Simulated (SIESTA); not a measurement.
**SiO2 (Cristobalite) in SIESTA: the effect of functional**

Crystal: SiO2 (Cristobalite).

```xyz
12
Lattice="4.9820 0.0000 0.0000 0.0000 4.9820 0.0000 0.0000 0.0000 6.9630" Properties=species:S:1:pos:R:3 pbc="T T T"
Si    3.9805    1.0015    5.2222
Si    3.4925    3.4925    3.4815
Si    1.0015    3.9805    1.7408
Si    1.4895    1.4895    0.0000
O     0.5155    1.1951    5.7227
O     1.2959    3.0065    0.5004
O     4.4665    3.7869    2.2412
O     3.6861    1.9755    3.9819
O     3.0065    1.2959    6.4626
O     3.7869    4.4665    4.7218
O     1.9755    3.6861    2.9811
O     1.1951    0.5155    1.2403
```

Alike in all runs:

| Quantity | Value |
| --- | --- |
| Program | SIESTA 5.4.2 |
| Task | band structure |
| Basis | DZP (energy shift 0.003 Ry) |
| Grid cutoff | 800 Ry |
| Energy shift | 0.003 Ry |
| k mesh | 6 × 6 × 4 |
| Occupations | fermi-dirac, width 0.05 eV |
| Spin | no spin polarisation |

| functional | potentials or basis | gap on the mesh (eV) | pressure (GPa) | largest force (eV/Å) |
| --- | --- | --- | --- | --- |
| PBE | PseudoDojo 0.4 standard (PBE files) | 6.09 | 8.5 | 0.77 |
| LDA | PseudoDojo 0.4 standard (LDA files) | ? | ? | ? |
| PBEsol | PseudoDojo 0.4 standard (PBEsol files) | 6.04 | 6.0 | 0.64 |

Q: What does the run with functional LDA give?

A: gap on the mesh 5.94 eV; pressure 1.3 GPa; largest force 0.36 eV/Å.

Caveats: the cell was measured hot, at 340 K; the basis of atomic orbitals isn't converged, which shifts pressures, moduli and gaps.

Wall times with 12 atoms in the input: LDA band structure, 2.4 min; PBEsol band structure, 2.5 min; PBE band structure, 2.6 min. They ran on one thread of Arm Neoverse V1. Launch command: `siesta < SiO2.fdf > SiO2.out 2>&1`. The times give a sense of scale, and aren't a controlled comparison. The hosts were shared with other jobs, which can slow a run.
